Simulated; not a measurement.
# Te2Mo (P2_1/m): further runs, part 2 of 2

## (4) Relaxation of cell and atoms, LDA

input.yaml reads:

```yaml
crystal:
  lattice:
    - [6.33, 0.0, 0.0]
    - [0.0, 3.469, 0.0]
    - [-0.9467947088, 0.0, 13.8276237937]
  atoms:
    - { symbol: Te, position: [0.9437, 0.75, 0.6045] }
    - { symbol: Te, position: [0.0563, 0.25, 0.3955] }
    - { symbol: Te, position: [0.903, 0.25, 0.8514] }
    - { symbol: Te, position: [0.097, 0.75, 0.1486] }
    - { symbol: Te, position: [0.4112, 0.75, 0.8955] }
    - { symbol: Te, position: [0.5888, 0.25, 0.1045] }
    - { symbol: Te, position: [0.4432, 0.25, 0.6484] }
    - { symbol: Te, position: [0.5568, 0.75, 0.3516] }
    - { symbol: Mo, position: [0.8167, 0.75, 0.9926] }
    - { symbol: Mo, position: [0.1833, 0.25, 0.0074] }
    - { symbol: Mo, position: [0.6819, 0.25, 0.4934] }
    - { symbol: Mo, position: [0.3181, 0.75, 0.5066] }
hamiltonian:
  xc: lda
  pseudopotentials: { kind: paw }
kpoints:
  mp_grid: { grid: [4, 8, 2] }
scf:
  occupations: { method: fermi_dirac, width: 0.05 }
output:
  forces: true
  stress: true
relax:
  f_tol: 0.01
  max_steps: 40
  cell: { stress_tol: 0.05 }
```

Started as:

```console
> dft run input.yaml --threads 4 --pin off --max-ram 11264MiB --backend cpu --events-out ev --progress --plain --runs-dir out
```

It took 3.7 min on 4 threads of Intel Xeon at 2.50GHz (Skylake/Cascade Lake), shared host; peak memory 1.4 GiB.

The run converged. Its results:

```yaml
Free_energy: -73992.3134 eV
Relaxed_volume: 24.02 Å³/atom
Relaxed_cell: a = 6.297 Å, b = 3.444 Å, c = 13.313 Å, α = 90.00°, β = 93.14°, γ = 90.00°
Space_group_after_relaxing_to_0.05_Å: P2_1/m (No. 11)
Energy_gained_by_relaxing: 11.2 meV/atom
Ionic_steps: 7
Pressure_after_relaxing: 0.0 GPa
Largest_force_after_relaxing: 0.003 eV/Å
```

Forces in eV/Å, atoms in the order of the input:
```
Te  -0.001  0.000 -0.001
Te   0.001  0.000  0.001
Te  -0.001  0.000  0.001
Te   0.001  0.000 -0.001
Te  -0.001  0.000  0.002
Te   0.001  0.000 -0.002
Te   0.001  0.000 -0.002
Te  -0.001  0.000  0.002
Mo  -0.003  0.000  0.000
Mo   0.003  0.000  0.000
Mo   0.002  0.000  0.002
Mo  -0.002  0.000 -0.002
```

The path:
```csv
step,energy change (eV),largest force (eV/Å),volume (Å³)
1,0.0000,0.4101,303.64
2,-0.1209,0.0873,293.50
3,-0.1314,0.0957,287.02
4,-0.1356,0.1021,287.85
5,-0.1377,0.0105,288.13
6,-0.1378,0.0030,288.28
7,-0.1345,0.0031,288.28
```

Final structure:
```
Te Mo
1.0
     6.29730    0.00000    0.04946
     0.00000    3.44367    0.00000
    -0.83385    0.00000   13.28700
Te Mo
8 4
Direct
  0.94167 0.75000 0.60510
  0.05833 0.25000 0.39490
  0.90781 0.25000 0.84680
  0.09219 0.75000 0.15320
  0.41572 0.75000 0.89519
  0.58428 0.25000 0.10481
  0.43851 0.25000 0.65282
  0.56149 0.75000 0.34718
  0.81809 0.75000 0.99256
  0.18191 0.25000 0.00744
  0.68024 0.25000 0.49357
  0.31976 0.75000 0.50643
```

Caveat: the plane-wave basis is chosen anew once the cell has moved, so the energies of steps on either side of that aren't comparable; the PAW data sets come from PBE, with cores solved anew for the run's functional, which leaves a small shift of forces and pressure. LDA usually gives volumes a few per cent too small.

## (5) Relaxation of cell and atoms, PBE+D4

input.yaml: that of step 4 with these lines changed.

```diff
@@ -19,4 +19,5 @@
 hamiltonian:
-  xc: lda
+  xc: pbe
   pseudopotentials: { kind: paw }
+  dispersion: d4
 kpoints:
```

Potentials or basis: built-in PAW.

Started as:

```console
> dft run input.yaml --threads 4 --pin off --max-ram 11264MiB --backend cpu --events-out ev --progress --plain --runs-dir out
```

Output:

```text
Warning: RAYON_NUM_THREADS=4 ignored (pool sized by the plan → 4); use --threads N
Engine: dft, x86_64-unknown-linux-gnu
Pseudopotentials: kind: paw
Pseudopotential: Te, paw, valence charge 16, recommended cutoff 420 eV (normal), Te.paw
Pseudopotential: Mo, paw, valence charge 14, recommended cutoff 420 eV (normal), Mo.paw
Functional definition: PBE
  parameter kappa = 0.804
  parameter beta = 0.06672455060314922
  exchange = pbe_x(kappa = kappa, mu = beta*pi^2/3)
  correlation = pbe_c(beta = beta)
Crystal: 12 atoms, lattice volume = 303.638 Å³
Basis set: ecut = 420 eV, 5919 PW (Γ), exchange–correlation on 90×48×192 points (8 copies of the dense FFT grid, shifted against one another)
Bands: 111, of which v1, the nominal top of the filled ones, is band 92 counted from 1 (91 counted from 0)
Symmetry: 4 space group operations
Space group: P21/m (ITA 11), of the structure as read, at distance tolerance 6.7e-5 Å
k-points: 30 of 64
Non-local potential: Te, projectors of the file, l = 0: 2, l = 1: 2, l = 2: 2, l = 3: 2
Non-local potential: Mo, projectors of the file, l = 0: 3, l = 1: 2, l = 2: 2, l = 3: 1
PAW form: soft (Blöchl's): semilocal exchange-correlation on the pseudo side does not see the compensation charge
PAW one-centre angular grid: Te, 590 points (default); XC on 64 Gauss nodes
PAW one-centre angular grid: Mo, 590 points (default); XC on 64 Gauss nodes
Initial density: superposition of atomic densities (neutral atoms: chi_scale 0, normalization atom), corrected by the library's trained network
Initial wavefunctions: pseudopotential atomic-orbital guess
Functional: x = pbe(κ = 0.804, μ = 0.2195149727645171), c = pbe(β = 0.06672455060314922)
SCF iter   1: F=—  HF=-75673.252324 eV  |F-HF|=—  |Δ(HF+E_count)|=         —  Δρ=4.49e-3  dr2=6.66e-2  ethr=1.77e-3  ⟨swp⟩=6.0  Hψ=12147  notcnv=0  defer=34
preconditioner: auto → LDOS  [metal: Δε(μ)=0.002 eV  Ē_g=7.238 eV  σ=0.050 eV  W_gap=0.01  n_scr=82 (ndim 8)  ℏωp=18.1 eV  f_vac=0.028  D(μ)=4.27/eV (n_scr^D=16)  β→1.0]
SCF iter   2: F=—  HF=-75673.273375 eV  |F-HF|=—  |Δ(HF+E_count)|=   2.11e-2  Δρ=2.78e-3  dr2=8.99e-2  ethr=3.62e-5  ⟨swp⟩=2.0  Hψ=5246  notcnv=0  defer=226
SCF iter   3: F=—  HF=-75673.264922 eV  |F-HF|=—  |Δ(HF+E_count)|=   8.45e-3  Δρ=9.57e-4  dr2=9.88e-3  ethr=3.62e-5  ⟨swp⟩=2.0  Hψ=4238  notcnv=0  defer=226
SCF iter   4: F=—  HF=-75673.263883 eV  |F-HF|=—  |Δ(HF+E_count)|=   1.04e-3  Δρ=1.92e-4  dr2=2.89e-4  ethr=5.37e-6  ⟨swp⟩=2.0  Hψ=3633  notcnv=0  defer=226
SCF iter   5: F=—  HF=-75673.263840 eV  |F-HF|=—  |Δ(HF+E_count)|=   4.30e-5  Δρ=3.31e-5  dr2=9.40e-6  ethr=1.57e-7  ⟨swp⟩=2.0  Hψ=4058  notcnv=0  defer=226
SCF iter   6: F=—  HF=-75673.263855 eV  |F-HF|=—  |Δ(HF+E_count)|=   1.48e-5  Δρ=9.43e-6  dr2=4.09e-7  ethr=5.11e-9  ⟨swp⟩=2.0  Hψ=5648  notcnv=0  defer=223
SCF iter   7: F=-75673.263855 eV  HF=-75673.263855 eV  |F-HF|=1.39e-8  |Δ(HF+E_count)|=   1.05e-7  Δρ=3.11e-6  dr2=4.11e-8  ethr=5.43e-11  ⟨swp⟩=5.0  Hψ=10910  notcnv=0
SCF 1 converged in 7 iterations: F = -75673.263855 eV  dr2 = 4.11e-8
[... 93 lines left out ...]
Internal energy: -75673.291926 eV  (E = F + TS)
E sigma→0 (E₀):  -75673.309213 eV
Entropy (-TS):   -0.034574 eV (-2.881 meV/atom)
Fermi energy:    13.236435 eV
--- Per-component energies (eV) ---
  E_band       = -2215.126615
  E_kinetic    = 3220.383616
  E_local      = -14076.715083  (includes V_loc(G=0)·N_el)
  E_nonlocal   = -1906.320447
  E_hartree    = 7961.690354
  E_xc         = -1732.999792
  E_vxc        = -1755.881590  (∫ρ·V_xc dr)
  E_paw        = -50107.296920  (= ΣΔE_a)
  E_vpaw       = -3619.972678  (= ΣTr[D̂ρ^β])
  E_aug_tail   = -0.001236  (compensation charges beyond the density's cutoff)
  E_ewald      = -19025.172635
  E_disp       = -6.859782  (pairwise vdW)
  E_smearing   = -0.034574  (= −TS)
  E_closure    = -0.000000  (closes the sum)
  Σ components = -75673.326499   (vs F -75673.326499, Δ=0.00e0)
--- Forces (eV/Å), atoms counted from 1 ---
  atom   1  Te    -0.00566354     0.00000000    -0.00211700
  atom   2  Te     0.00566354    -0.00000000     0.00211700
  atom   3  Te    -0.00036754     0.00000000    -0.00123986
  atom   4  Te     0.00036754     0.00000000     0.00123986
  atom   5  Te     0.00122080     0.00000000     0.00193295
  atom   6  Te    -0.00122080    -0.00000000    -0.00193295
  atom   7  Te     0.00329279     0.00000000     0.00344567
  atom   8  Te    -0.00329279    -0.00000000    -0.00344567
  atom   9  Mo     0.00062664    -0.00000000     0.00248608
  atom  10  Mo    -0.00062664     0.00000000    -0.00248608
  atom  11  Mo     0.00345779     0.00000000    -0.00082089
  atom  12  Mo    -0.00345779    -0.00000000     0.00082089
  max |Σ_I F_I| component: 1.73e-18 eV/Å
--- Stress (GPa, compression-positive) ---
        0.017598      -0.000000       0.001750
       -0.000000       0.013696       0.000000
        0.001750       0.000000      -0.003628
  P = ⅓ Tr σ = 0.0092 GPa (0.092 kbar)
--- Relaxed structure (7 steps of the walk, 6 accepted, 1 SCFs on fresh bases) ---
  F+E_penalty+E_count = -75673.32649930 eV   max|allowed force component| = 5.664e-3 eV/Å   (the final SCF, on the basis selected at the relaxed cell)
  cell:  # Å, volume = 292.7323 Å³
    - [6.339511331545632, 0.0, 0.027565120420007975]
    - [0.0, 3.4759670168961017, 0.0]
    - [-0.8880024755275101, 0.0, 13.280454321587037]
  atoms:
    - { symbol: Te, position: [0.943929556957725, 0.7500000000000001, 0.6067287475374118] }
    - { symbol: Te, position: [0.05607044304227525, 0.25, 0.3932712524625887] }
    - { symbol: Te, position: [0.9056888818052109, 0.25, 0.845034406491135] }
    - { symbol: Te, position: [0.09431111819478925, 0.7500000000000001, 0.154965593508865] }
    - { symbol: Te, position: [0.4137051242426033, 0.7500000000000001, 0.8936635555787978] }
    - { symbol: Te, position: [0.5862948757573967, 0.25, 0.10633644442120235] }
    - { symbol: Te, position: [0.4396966631900615, 0.25, 0.6544500643042361] }
    - { symbol: Te, position: [0.5603033368099385, 0.7500000000000001, 0.3455499356957639] }
    - { symbol: Mo, position: [0.8177661683959445, 0.7500000000000001, 0.9923158919648073] }
    - { symbol: Mo, position: [0.18223383160405557, 0.25, 0.007684108035192751] }
    - { symbol: Mo, position: [0.6802133782313737, 0.25, 0.4936792382482891] }
    - { symbol: Mo, position: [0.3197866217686263, 0.7500000000000001, 0.5063207617517111] }
```

Run time: 2.7 min. Hardware: 4 threads of Intel Xeon at 2.50GHz (Skylake/Cascade Lake), shared host; peak memory 1.5 GiB.

What came out:

- Free energy: -75673.3265 eV
- Relaxed volume: 24.39 Å³/atom
- Relaxed cell: a = 6.340 Å, b = 3.476 Å, c = 13.310 Å, α = 90.00°, β = 93.58°, γ = 90.00°
- Space group after relaxing (to 0.05 Å): P2_1/m (No. 11)
- Energy gained by relaxing: 5.2 meV/atom
- Ionic steps: 7
- Pressure after relaxing: 0.0 GPa
- Largest force after relaxing: 0.006 eV/Å

Forces on the atoms (eV/Å):
```
Te  -0.006  0.000 -0.002
Te   0.006  0.000  0.002
Te   0.000  0.000 -0.001
Te   0.000  0.000  0.001
Te   0.001  0.000  0.002
Te  -0.001  0.000 -0.002
Te   0.003  0.000  0.003
Te  -0.003  0.000 -0.003
Mo   0.001  0.000  0.002
Mo  -0.001  0.000 -0.002
Mo   0.003  0.000 -0.001
Mo  -0.003  0.000  0.001
```

Step by step:
| step | energy change (eV) | largest force (eV/Å) | volume (Å³) |
| --- | --- | --- | --- |
| 1 | 0.0000 | 0.1712 | 303.64 |
| 2 | -0.0348 | 0.1892 | 298.08 |
| 3 | -0.0488 | 0.1415 | 295.80 |
| 4 | -0.0602 | 0.1560 | 293.27 |
| 5 | -0.0645 | 0.0445 | 292.76 |
| 6 | -0.0648 | 0.0061 | 292.73 |
| 7 | -0.0626 | 0.0060 | 292.73 |

Final structure:
```xyz
12
Lattice="6.3395 0.0000 0.0276 0.0000 3.4760 0.0000 -0.8880 0.0000 13.2805" Properties=species:S:1:pos:R:3 pbc="T T T"
Te    5.4453    2.6070    8.0837
Te    0.0062    0.8690    5.2244
Te    4.9912    0.8690   11.2474
Te    0.4603    2.6070    2.0606
Te    1.8291    2.6070   11.8797
Te    3.6224    0.8690    1.4284
Te    2.2063    0.8690    8.7035
Te    3.2452    2.6070    4.6045
Mo    4.3031    2.6070   13.2009
Mo    1.1484    0.8690    0.1071
Mo    3.8738    0.8690    6.5750
Mo    1.5777    2.6070    6.7330
```

Caveat: the plane-wave basis is chosen anew once the cell has moved, so the energies of steps on either side of that aren't comparable.

## (6) Summary

```csv
task,level,cell,smearing,pressure (GPa),relaxed volume (Å³/atom),largest force (eV/Å)
relaxation of cell and atoms,BLYP,relaxed,fermi-dirac 0.05 eV,0.0,42.51,-
single point,PBE,as given,gaussian 0.012 eV,2.5,-,0.15
relaxation of cell and atoms,LDA,relaxed,fermi-dirac 0.05 eV,0.0,24.02,-
relaxation of cell and atoms,PBE+D4,relaxed,fermi-dirac 0.05 eV,0.0,24.39,0.01
```

Alike in all rows: potentials or basis built-in PAW; no spin polarisation; k mesh 4 × 8 × 2; cutoff (eV) 420.

Caveats: the plane-wave basis is chosen anew once the cell has moved, so the energies of steps on either side of that aren't comparable (some runs); the PAW data sets come from PBE, with cores solved anew for the run's functional, which leaves a small shift of forces and pressure (some runs); the volume moved by over 15 % (some runs); the volume moved by +68 % from the deposited cell, more than functionals usually miss (some runs).

Total energies depend on the potentials used, so only differences within one code and one set of settings carry meaning.
